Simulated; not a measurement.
# CuH: a relaxation

The task: find the equilibrium cell of CuH.

Program: an electronic-structure code. Level of theory: DFT PBEsol, scalar-relativistic, plane waves, PAW. These are calculated values, not measurements.

**1. The system as given**

The structure is hexagonal, space group P6_3mc (No. 186). The conventional cell has a = 2.893 Å, b = 2.893 Å, c = 4.614 Å, α = 90.00°, β = 90.00°, γ = 120.00°. Cu (site symmetry 3m) is surrounded by 4 H at 1.75 to 1.78 Å. H (site symmetry 3m) has 4 Cu at 1.75 to 1.78 Å as nearest neighbours.

Coordinates:

```
Cu H
1.0
     2.89300    0.00000    0.00000
    -1.44650    2.50541    0.00000
     0.00000    0.00000    4.61400
Cu H
2 2
Direct
  0.33333 0.66667 0.00000
  0.66667 0.33333 0.50000
  0.33333 0.66667 0.38500
  0.66667 0.33333 0.88500
```

The structure comes from the Crystallography Open Database.

**2. A first look at the start**

Contents of input.yaml:

```yaml
crystal:
  lattice:
    - [2.8929993534, 0.0, 0.0]
    - [-1.4464996767, 2.5054109332, 0.0]
    - [0.0, 0.0, 4.614]
  atoms:
    - { symbol: Cu, position: [0.3333333333, 0.6666666667, 0.0] }
    - { symbol: Cu, position: [0.6666666667, 0.3333333333, 0.5] }
    - { symbol: H, position: [0.3333333333, 0.6666666667, 0.385] }
    - { symbol: H, position: [0.6666666667, 0.3333333333, 0.885] }
basis:
  ecutwfc: 420
kpoints:
  mp_grid: { grid: [6, 6, 4] }
hamiltonian:
  xc: pbesol
scf:
  occupations: { method: gaussian, width: 0.1 }
output:
  forces: true
  stress: true
  eigenvalues: true
```

Started as:

```sh
$ dft run input.yaml --threads 4 --pin off --max-ram 9216MiB --backend cpu --events-out ev --progress --plain --runs-dir out
```

The program printed, cut to the lines that bear on the results:

```text
Warning: RAYON_NUM_THREADS=4 ignored (pool sized by the plan → 4); use --threads N
[...]
Pseudopotentials: kind: paw
Pseudopotential: Cu, paw, valence charge 19, recommended cutoff 420 eV (normal), Cu.paw
Pseudopotential: H, paw, valence charge 1, recommended cutoff 420 eV (normal), H.paw
Functional definition: PBEsol
[...]
Crystal: 4 atoms, lattice volume = 33.443 Å³
Basis set: ecut = 420 eV, 639 PW (Γ), exchange–correlation on 40×40×64 points (8 copies of the dense FFT grid, shifted against one another)
Bands: 24, of which v1, the nominal top of the filled ones, is band 20 counted from 1 (19 counted from 0)
Symmetry: 12 space group operations
Space group: P63mc (ITA 186), of the structure as read, at distance tolerance 3.2e-5 Å
k-points: 21 of 144 (time reversal used)
[...]
SCF iter   1: F=—  HF=-13208.348853 eV  |F-HF|=—  |Δ(HF+E_count)|=         —  Δρ=1.75e-2  dr2=5.47e-2  ethr=1.77e-3  ⟨swp⟩=4.6  Hψ=1806  notcnv=0
[...]
SCF iter   6: F=-13208.335487 eV  HF=-13208.335487 eV  |F-HF|=7.28e-12  |Δ(HF+E_count)|=   8.13e-9  Δρ=3.79e-7  dr2=1.29e-11  ethr=2.51e-11  ⟨swp⟩=1.9  Hψ=1691  notcnv=0
[...]
SCF converged after 6 iterations
Free energy (F): -13208.335487 eV
[...]
E sigma→0 (E₀):  -13208.335487 eV
Fermi energy:    12.321883 eV
[...]
--- Forces (eV/Å), atoms counted from 1 ---
  atom   1  Cu     0.00000000     0.00000000     0.05468335
  atom   2  Cu     0.00000000    -0.00000000     0.05468335
  atom   3  H      0.00000000     0.00000000    -0.05468222
  atom   4  H      0.00000000    -0.00000000    -0.05468222
[...]
--- Stress (GPa, compression-positive) ---
       -8.369515      -0.000000       0.000000
       -0.000000      -8.369515      -0.000000
        0.000000       0.000000      -9.093952
  P = ⅓ Tr σ = -8.6110 GPa (-86.110 kbar)
--- Band table (eV; the first three rows and the last of 21) ---
  k-point 0: bands = ["-100.2825", "-100.2797", "-57.8414", "-57.8116", "-57.8108", "-57.8108", "-57.8057", "-57.8057", "1.1902", "4.8226", "8.9514", "8.9514", "8.9543", "9.0879", "9.0879", "9.2925", "9.2925", "9.3830", "9.8214", "9.8214", "12.7147", "21.5002", "23.9995", "26.2971"]
[...]
```

Run time: 1.2 s. Hardware: 4 threads of Arm Neoverse V1, shared host; peak memory 0.3 GiB.

The probe gives pressure -8.6 GPa, largest force 0.05 eV/Å, gap on this mesh 0.81 eV. Stress or forces are large, so a loose relaxation on a coarse mesh comes first.

**3. Coarse relaxation**

Changes to input.yaml since step 2:

```diff
@@ -22 +22,6 @@
   eigenvalues: true
+relax:
+  adjacent_minimum: "off"
+  f_tol: 0.05
+  max_steps: 80
+  cell: { stress_tol: 0.5 }
```

Started as:

```sh
$ dft run input.yaml --threads 4 --pin off --max-ram 9216MiB --backend cpu --events-out ev --progress --plain --runs-dir out
```

The program printed:

```text
Warning: RAYON_NUM_THREADS=4 ignored (pool sized by the plan → 4); use --threads N
Engine: dft, aarch64-unknown-linux-gnu
Pseudopotentials: kind: paw
Pseudopotential: Cu, paw, valence charge 19, recommended cutoff 420 eV (normal), Cu.paw
Pseudopotential: H, paw, valence charge 1, recommended cutoff 420 eV (normal), H.paw
Functional definition: PBEsol
  exchange = pbesol_x
  correlation = pbesol_c
Crystal: 4 atoms, lattice volume = 33.443 Å³
Basis set: ecut = 420 eV, 639 PW (Γ), exchange–correlation on 40×40×64 points (8 copies of the dense FFT grid, shifted against one another)
Bands: 24, of which v1, the nominal top of the filled ones, is band 20 counted from 1 (19 counted from 0)
Symmetry: 12 space group operations
Space group: P63mc (ITA 186), of the structure as read, at distance tolerance 3.2e-5 Å
k-points: 21 of 144 (time reversal used)
Non-local potential: Cu, projectors of the file, l = 0: 3, l = 1: 2, l = 2: 3, l = 3: 1
Non-local potential: H, projectors of the file, l = 0: 2, l = 1: 1
PAW form: soft (Blöchl's): semilocal exchange-correlation on the pseudo side does not see the compensation charge
PAW frozen core: Cu, regenerated for the run's functional, and the local potential with it (the file was generated under x = pbe(κ = 0.804, μ = 0.2195149727645171), c = pbe(β = 0.06672455060314922))
PAW one-centre angular grid: Cu, 590 points (default); XC on 64 Gauss nodes
PAW one-centre angular grid: H, 110 points (default); XC on 64 Gauss nodes
Initial density: superposition of atomic densities (neutral atoms: chi_scale 0, normalization atom), corrected by the library's trained network
Initial wavefunctions: pseudopotential atomic-orbital guess
Functional: x = pbesol(κ = 0.804, μ = 0.12345679012345678), c = pbesol(β = 0.046)
SCF iter   1: F=—  HF=-13208.348853 eV  |F-HF|=—  |Δ(HF+E_count)|=         —  Δρ=1.75e-2  dr2=5.47e-2  ethr=1.77e-3  ⟨swp⟩=4.6  Hψ=1806  notcnv=0
preconditioner: auto → none  [insulator: Δε(μ)=0.773 eV  Ē_g=9.153 eV  σ=0.100 eV  W_gap=1.00  n_scr=10 (ndim 8)  ℏωp=31.5 eV  f_vac=0.000  D(μ)=0.00/eV (n_scr^D=0)  ε∞_Penn≈12.8]
SCF iter   2: F=—  HF=-13208.336172 eV  |F-HF|=—  |Δ(HF+E_count)|=   1.27e-2  Δρ=3.13e-3  dr2=1.95e-3  ethr=1.37e-4  ⟨swp⟩=2.0  Hψ=969  notcnv=0
SCF iter   3: F=—  HF=-13208.335508 eV  |F-HF|=—  |Δ(HF+E_count)|=   6.65e-4  Δρ=1.55e-3  dr2=4.00e-4  ethr=4.87e-6  ⟨swp⟩=2.0  Hψ=748  notcnv=0
SCF iter   4: F=—  HF=-13208.335485 eV  |F-HF|=—  |Δ(HF+E_count)|=   2.26e-5  Δρ=1.86e-4  dr2=4.95e-6  ethr=1.00e-6  ⟨swp⟩=1.9  Hψ=608  notcnv=0
SCF iter   5: F=—  HF=-13208.335487 eV  |F-HF|=—  |Δ(HF+E_count)|=   2.30e-6  Δρ=8.70e-6  dr2=1.00e-8  ethr=1.24e-8  ⟨swp⟩=2.0  Hψ=650  notcnv=0
SCF iter   6: F=-13208.335487 eV  HF=-13208.335487 eV  |F-HF|=5.46e-12  |Δ(HF+E_count)|=   8.01e-9  Δρ=3.78e-7  dr2=1.27e-11  ethr=2.51e-11  ⟨swp⟩=1.9  Hψ=1697  notcnv=0
SCF 1 converged in 6 iterations: F = -13208.335487 eV  dr2 = 1.27e-11
relax step   1: F+E_penalty+E_count = -13208.33548739 eV  Δ(F+E_penalty+E_count) = +0.000e0 eV  max|allowed force component| = 5.468e-2 eV/Å  Δτ_max = 0.0000 Å  P = -8.611 GPa  Ω = 33.443 Å³  (6 SCF iters, dr2 threshold 1.00e-7 eV, accepted)
Crystal: 4 atoms, lattice volume = 31.599 Å³
Basis set: ecut = 420 eV, 615 PW (Γ), exchange–correlation on 40×40×64 points (8 copies of the dense FFT grid, shifted against one another)
Initial density: handed on by an earlier stage of this run
Initial wavefunctions: those handed on with the density
iter 1 solved again at ethr=2.24e-4 eV; its pass at ethr=3.10e-3 eV (dr2=8.97e-2 eV) is discarded
SCF iter   1: F=—  HF=-13208.427131 eV  |F-HF|=—  |Δ(HF+E_count)|=         —  Δρ=2.04e-2  dr2=9.01e-2  ethr=2.24e-4  ⟨swp⟩=1.0  Hψ=2356  notcnv=0
preconditioner: auto → none  [insulator: Δε(μ)=0.854 eV  Ē_g=9.518 eV  σ=0.100 eV  W_gap=1.00  n_scr=10 (ndim 8)  ℏωp=32.4 eV  f_vac=0.000  D(μ)=0.00/eV (n_scr^D=0)  ε∞_Penn≈12.6]
SCF iter   2: F=—  HF=-13208.408187 eV  |F-HF|=—  |Δ(HF+E_count)|=   1.89e-2  Δρ=3.03e-3  dr2=1.52e-3  ethr=2.24e-4  ⟨swp⟩=2.0  Hψ=793  notcnv=0
SCF iter   3: F=—  HF=-13208.406703 eV  |F-HF|=—  |Δ(HF+E_count)|=   1.48e-3  Δρ=1.60e-3  dr2=7.04e-4  ethr=3.80e-6  ⟨swp⟩=2.7  Hψ=1042  notcnv=0
SCF iter   4: F=—  HF=-13208.406503 eV  |F-HF|=—  |Δ(HF+E_count)|=   2.00e-4  Δρ=3.54e-4  dr2=3.23e-5  ethr=1.76e-6  ⟨swp⟩=2.6  Hψ=706  notcnv=0
SCF iter   5: F=—  HF=-13208.406511 eV  |F-HF|=—  |Δ(HF+E_count)|=   8.11e-6  Δρ=3.67e-5  dr2=3.21e-7  ethr=8.07e-8  ⟨swp⟩=2.0  Hψ=727  notcnv=0
SCF iter   6: F=-13208.406511 eV  HF=-13208.406511 eV  |F-HF|=9.84e-10  |Δ(HF+E_count)|=   1.95e-8  Δρ=2.55e-6  dr2=1.67e-9  ethr=8.02e-10  ⟨swp⟩=2.1  Hψ=1764  notcnv=0
SCF 2 converged in 6 iterations: F = -13208.406511 eV  dr2 = 1.67e-9
relax step   2: F+E_penalty+E_count = -13208.40651148 eV  Δ(F+E_penalty+E_count) = -7.102e-2 eV  max|allowed force component| = 4.380e-2 eV/Å  Δτ_max = 0.0020 Å  P = -2.926 GPa  Ω = 31.599 Å³  energy of the carried Pulay correction = +2.256e-3 eV  (6 SCF iters, dr2 threshold 4.00e-7 eV, accepted)
Crystal: 4 atoms, lattice volume = 30.719 Å³
Basis set: ecut = 420 eV, 603 PW (Γ), exchange–correlation on 40×40×64 points (8 copies of the dense FFT grid, shifted against one another)
iter 1 solved again at ethr=5.64e-5 eV; its pass at ethr=3.10e-3 eV (dr2=2.26e-2 eV) is discarded
SCF iter   1: F=—  HF=-13208.420286 eV  |F-HF|=—  |Δ(HF+E_count)|=         —  Δρ=1.04e-2  dr2=2.27e-2  ethr=5.64e-5  ⟨swp⟩=1.0  Hψ=2370  notcnv=0
preconditioner: auto → none  [insulator: Δε(μ)=0.919 eV  Ē_g=9.791 eV  σ=0.100 eV  W_gap=1.00  n_scr=10 (ndim 8)  ℏωp=32.8 eV  f_vac=0.000  D(μ)=0.00/eV (n_scr^D=0)  ε∞_Penn≈12.2]
SCF iter   2: F=—  HF=-13208.415438 eV  |F-HF|=—  |Δ(HF+E_count)|=   4.85e-3  Δρ=1.70e-3  dr2=4.28e-4  ethr=5.64e-5  ⟨swp⟩=2.0  Hψ=752  notcnv=0
SCF iter   3: F=—  HF=-13208.415037 eV  |F-HF|=—  |Δ(HF+E_count)|=   4.00e-4  Δρ=8.58e-4  dr2=1.89e-4  ethr=1.07e-6  ⟨swp⟩=2.8  Hψ=917  notcnv=0
SCF iter   4: F=—  HF=-13208.414986 eV  |F-HF|=—  |Δ(HF+E_count)|=   5.15e-5  Δρ=3.02e-4  dr2=2.31e-5  ethr=4.73e-7  ⟨swp⟩=2.1  Hψ=656  notcnv=0
SCF iter   5: F=—  HF=-13208.414981 eV  |F-HF|=—  |Δ(HF+E_count)|=   4.54e-6  Δρ=6.04e-5  dr2=9.39e-7  ethr=5.78e-8  ⟨swp⟩=2.1  Hψ=665  notcnv=0
SCF iter   6: F=-13208.414981 eV  HF=-13208.414981 eV  |F-HF|=6.33e-9  |Δ(HF+E_count)|=   1.79e-7  Δρ=5.77e-6  dr2=8.71e-9  ethr=1.00e-9  ⟨swp⟩=5.0  Hψ=2057  notcnv=0
SCF 3 converged in 6 iterations: F = -13208.414981 eV  dr2 = 8.71e-9
relax step   3: F+E_penalty+E_count = -13208.41498121 eV  Δ(F+E_penalty+E_count) = -8.470e-3 eV  max|allowed force component| = 1.487e-2 eV/Å  Δτ_max = 0.0034 Å  P = +0.536 GPa  Ω = 30.719 Å³  energy of the carried Pulay correction = +3.378e-3 eV  (6 SCF iters, dr2 threshold 4.00e-7 eV, accepted)
Crystal: 4 atoms, lattice volume = 30.850 Å³
iter 1 solved again at ethr=1.32e-6 eV; its pass at ethr=3.10e-3 eV (dr2=5.30e-4 eV) is discarded
SCF iter   1: F=—  HF=-13208.415223 eV  |F-HF|=—  |Δ(HF+E_count)|=         —  Δρ=1.75e-3  dr2=5.72e-4  ethr=1.32e-6  ⟨swp⟩=2.0  Hψ=2325  notcnv=0
preconditioner: auto → none  [insulator: Δε(μ)=0.926 eV  Ē_g=9.835 eV  σ=0.100 eV  W_gap=1.00  n_scr=10 (ndim 8)  ℏωp=32.8 eV  f_vac=0.000  D(μ)=0.00/eV (n_scr^D=0)  ε∞_Penn≈12.1]
SCF iter   2: F=—  HF=-13208.415076 eV  |F-HF|=—  |Δ(HF+E_count)|=   1.47e-4  Δρ=4.72e-4  dr2=2.40e-5  ethr=1.32e-6  ⟨swp⟩=2.0  Hψ=714  notcnv=0
SCF iter   3: F=—  HF=-13208.415065 eV  |F-HF|=—  |Δ(HF+E_count)|=   1.18e-5  Δρ=2.13e-4  dr2=6.66e-6  ethr=6.01e-8  ⟨swp⟩=2.5  Hψ=876  notcnv=0
iter 4 did not close the SCF: its close was put off for the readings that it lacked (scf_convergence_deferred on its scf_iter line)
SCF iter   4: F=-13208.415064 eV  HF=-13208.415063 eV  |F-HF|=1.10e-7  |Δ(HF+E_count)|=   1.30e-6  Δρ=3.33e-5  dr2=9.92e-8  ethr=1.67e-8  ⟨swp⟩=2.5  Hψ=873  notcnv=0
iter 5 did not close the SCF: its close was put off for the readings that it lacked (scf_convergence_deferred on its scf_iter line)
SCF iter   5: F=-13208.415064 eV  HF=-13208.415064 eV  |F-HF|=2.66e-10  |Δ(HF+E_count)|=   1.21e-7  Δρ=1.43e-6  dr2=3.05e-10  ethr=2.48e-10  ⟨swp⟩=2.6  Hψ=982  notcnv=0
SCF iter   6: F=-13208.415064 eV  HF=-13208.415064 eV  |F-HF|=3.64e-12  |Δ(HF+E_count)|=  4.11e-10  Δρ=1.45e-7  dr2=2.43e-12  ethr=1.00e-12  ⟨swp⟩=1.0  Hψ=1486  notcnv=0
SCF 4 converged in 6 iterations: F = -13208.415064 eV  dr2 = 2.43e-12
relax step   4: F+E_penalty+E_count = -13208.41506353 eV  Δ(F+E_penalty+E_count) = -8.232e-5 eV  max|allowed force component| = 6.235e-3 eV/Å  Δτ_max = 0.0044 Å  P = -0.008 GPa  Ω = 30.850 Å³  energy of the carried Pulay correction = +3.209e-3 eV  (6 SCF iters, dr2 threshold 4.00e-7 eV, accepted)
Basis set: ecut = 420 eV, 603 PW (Γ), exchange–correlation on 40×40×60 points (8 copies of the dense FFT grid, shifted against one another)
Initial wavefunctions: pseudopotential atomic-orbital guess (no wavefunctions were taken with the density)
iter 1 solved again at ethr=9.44e-9 eV; its pass at ethr=3.10e-3 eV (dr2=3.78e-6 eV) is discarded
SCF iter   1: F=—  HF=-13208.412055 eV  |F-HF|=—  |Δ(HF+E_count)|=         —  Δρ=2.69e-4  dr2=2.47e-6  ethr=9.44e-9  ⟨swp⟩=3.1  Hψ=3294  notcnv=0
preconditioner: auto → none  [insulator: Δε(μ)=0.923 eV  Ē_g=9.827 eV  σ=0.100 eV  W_gap=1.00  n_scr=10 (ndim 8)  ℏωp=32.8 eV  f_vac=0.000  D(μ)=0.00/eV (n_scr^D=0)  ε∞_Penn≈12.1]
SCF iter   2: F=—  HF=-13208.412041 eV  |F-HF|=—  |Δ(HF+E_count)|=   1.39e-5  Δρ=1.49e-4  dr2=1.88e-6  ethr=6.18e-9  ⟨swp⟩=2.0  Hψ=882  notcnv=0
SCF iter   3: F=—  HF=-13208.412043 eV  |F-HF|=—  |Δ(HF+E_count)|=   1.21e-6  Δρ=5.31e-5  dr2=2.51e-7  ethr=4.69e-9  ⟨swp⟩=2.0  Hψ=717  notcnv=0
iter 4 did not close the SCF: its close was put off for the readings that it lacked (scf_convergence_deferred on its scf_iter line)
SCF iter   4: F=-13208.412043 eV  HF=-13208.412043 eV  |F-HF|=2.69e-9  |Δ(HF+E_count)|=   6.28e-9  Δρ=6.29e-6  dr2=2.19e-9  ethr=6.28e-10  ⟨swp⟩=2.6  Hψ=849  notcnv=0
iter 5 did not close the SCF: its close was put off for the readings that it lacked (scf_convergence_deferred on its scf_iter line)
SCF iter   5: F=-13208.412043 eV  HF=-13208.412043 eV  |F-HF|=1.82e-12  |Δ(HF+E_count)|=   3.05e-9  Δρ=2.09e-7  dr2=4.17e-12  ethr=5.48e-12  ⟨swp⟩=2.4  Hψ=853  notcnv=0
SCF iter   6: F=-13208.412043 eV  HF=-13208.412043 eV  |F-HF|=3.64e-12  |Δ(HF+E_count)|=  1.82e-12  Δρ=2.71e-8  dr2=4.63e-14  ethr=1.00e-12  ⟨swp⟩=1.3  Hψ=1140  notcnv=0
SCF 5 converged in 6 iterations: F = -13208.412043 eV  dr2 = 4.63e-14
relax step   5: F+E_penalty+E_count = -13208.41204262 eV  Δ(F+E_penalty+E_count) = +3.021e-3 eV  max|allowed force component| = 6.152e-3 eV/Å  Δτ_max = 0.0000 Å  P = -0.041 GPa  Ω = 30.850 Å³  stress off target by 7.68e-2 GPa  SCF on the basis re-selected at this cell (its energy is not comparable with the rows above)  (6 SCF iters)
basis re-selected at this cell: Δ(F+E_penalty+E_count) = +3.021e-3 eV, ΔP = -0.033 GPa vs the last step (what re-selecting the basis moved, of the pressure what is left beyond the Pulay correction that the steps carried, after the strain that the cell walked since its last selection, with what the two solves' SCF thresholds leave and, on support functions, any second-order correction that the steps lacked; it is no measure of the basis error at this ecutwfc). The dense FFT grid was sized anew with the basis: this SCF ran on 20×20×30 points, the steps before it on 20×20×32, so part of this shift can come from that change (see relax.cell in the input reference). This SCF's stress stands 7.68e-2 GPa from its target on what of the cell is left free (relax.cell.stress_tol is 5.00e-1 GPa) and its largest allowed force component is 6.15e-3 eV/Å (relax.f_tol is 5.00e-2 eV/Å): within both
SCF converged after 6 iterations
Free energy (F): -13208.412043 eV
Harris-Foulkes:  -13208.412043 eV  (|F-HF|=3.64e-12)
Internal energy: -13208.412043 eV  (E = F + TS)
E sigma→0 (E₀):  -13208.412043 eV
Fermi energy:    13.864893 eV
--- Per-component energies (eV) ---
  E_band       = -842.610138
  E_kinetic    = 627.848598
  E_local      = -8938.899329  (includes V_loc(G=0)·N_el)
  E_nonlocal   = 796.279811
  E_hartree    = 3920.364401
  E_xc         = -195.351465
  E_vxc        = -253.359635  (∫ρ·V_xc dr)
  E_paw        = -3261.861402  (= ΣΔE_a)
  E_vpaw       = -915.206913  (= ΣTr[D̂ρ^β])
  E_aug_tail   = -0.001469  (compensation charges beyond the density's cutoff)
  E_ewald      = -6157.203591
  E_core_change = 0.412404  (= ΣΔE_core)
  E_smearing   = -0.000000  (= −TS)
  E_closure    = -0.000000  (closes the sum)
  Σ components = -13208.412043   (vs F -13208.412043, Δ=0.00e0)
--- Forces (eV/Å), atoms counted from 1 ---
  atom   1  Cu    -0.00000000    -0.00000000    -0.00615189
  atom   2  Cu     0.00000000     0.00000000    -0.00615189
  atom   3  H     -0.00000000    -0.00000000     0.00615220
  atom   4  H      0.00000000     0.00000000     0.00615220
  max |Σ_I F_I| component: 6.19e-7 eV/Å
--- Stress (GPa, compression-positive) ---
       -0.023780       0.000000      -0.000000
        0.000000      -0.023780      -0.000000
       -0.000000      -0.000000      -0.076765
  P = ⅓ Tr σ = -0.0414 GPa (-0.414 kbar)
--- Band table (eV; the first three rows and the last of 21) ---
  k-point 0: bands = ["-99.0740", "-99.0696", "-56.6450", "-56.6025", "-56.5946", "-56.5946", "-56.5875", "-56.5875", "1.9085", "5.7319", "10.1113", "10.1196", "10.1196", "10.2779", "10.2779", "10.4480", "10.4927", "10.4927", "11.0971", "11.0971", "14.3168", "23.3290", "26.0945", "28.4755"]
  k-point 1: bands = ["-99.0733", "-99.0702", "-56.6388", "-56.6087", "-56.5936", "-56.5936", "-56.5886", "-56.5886", "2.3450", "5.0373", "9.8262", "9.9641", "10.0600", "10.0600", "10.1977", "10.1977", "10.6654", "10.6654", "11.0674", "11.0674", "16.4889", "22.7220", "26.0746", "28.9877"]
  k-point 2: bands = ["-99.0718", "-99.0718", "-56.6238", "-56.6238", "-56.5911", "-56.5911", "-56.5911", "-56.5911", "3.5484", "3.5484", "9.6967", "9.6967", "10.0750", "10.0750", "10.0750", "10.0750", "10.9219", "10.9219", "10.9219", "10.9219", "20.2151", "20.2151", "26.5489", "26.5489"]
  k-point 20: bands = ["-99.0692", "-99.0692", "-56.6290", "-56.6290", "-56.6095", "-56.6095", "-56.6023", "-56.6023", "6.5977", "6.5977", "9.5533", "9.5533", "9.6066", "9.6066", "10.5721", "10.5721", "11.0459", "11.0459", "13.0326", "13.0326", "16.4949", "16.4949", "16.6407", "16.6407"]
--- Relaxed structure (4 steps of the walk, 4 accepted, 1 SCFs on fresh bases) ---
  F+E_penalty+E_count = -13208.41204262 eV   max|allowed force component| = 6.152e-3 eV/Å   (the final SCF, on the basis selected at the relaxed cell)
  cell:  # Å, volume = 30.8501 Å³
    - [2.8173024232051334, 1.400674580182343e-18, 2.8618530394844893e-18]
    - [-1.4086512116025667, 2.439855468639103, -1.4309265197422462e-18]
    - [4.564325224822611e-18, -2.7581408729333853e-33, 4.48805714462623]
  atoms:
    - { symbol: Cu, position: [0.33333333333333337, 0.6666666666666667, 0.002128223917428463] }
    - { symbol: Cu, position: [0.6666666666666667, 0.33333333333333337, 0.5021282239174285] }
    - { symbol: H, position: [0.33333333333333337, 0.6666666666666667, 0.38287177608257156] }
    - { symbol: H, position: [0.6666666666666667, 0.33333333333333337, 0.8828717760825715] }
```

It took 3.3 s on 4 threads of Arm Neoverse V1, shared host; peak memory 0.33 GiB.

The steps of the relaxation:

```csv
step,energy from step 1 (eV/cell),largest force component (eV/Å),pressure (GPa),volume (Å³)
1,0.0000,0.0547,-8.61,33.44
2,-0.0710,0.0438,-2.93,31.60
3,-0.0795,0.0149,0.54,30.72
4,-0.0796,0.0062,-0.01,30.85
5,-0.0766,0.0062,-0.04,30.85
```

Step 1 is the start. Step 5 repeats the geometry before it on a plane-wave basis chosen anew for that cell, so its energy need not be comparable with the rows above.

|  | before | after | change |
| --- | --- | --- | --- |
| a (Å) | 2.893 | 2.817 | -2.6 % |
| b (Å) | 2.893 | 2.817 | -2.6 % |
| c (Å) | 4.614 | 4.488 | -2.7 % |
| volume (Å³/atom) | 8.36 | 7.71 | -7.8 % |
| shortest distance (Å) | 1.753 | 1.709 | -2.5 % |
| space group (0.01 Å) | P6_3mc | P6_3mc | same |

The run keeps the 12 symmetry operations of the start, so it could not have lowered the symmetry.

[end of part 1 of 2]
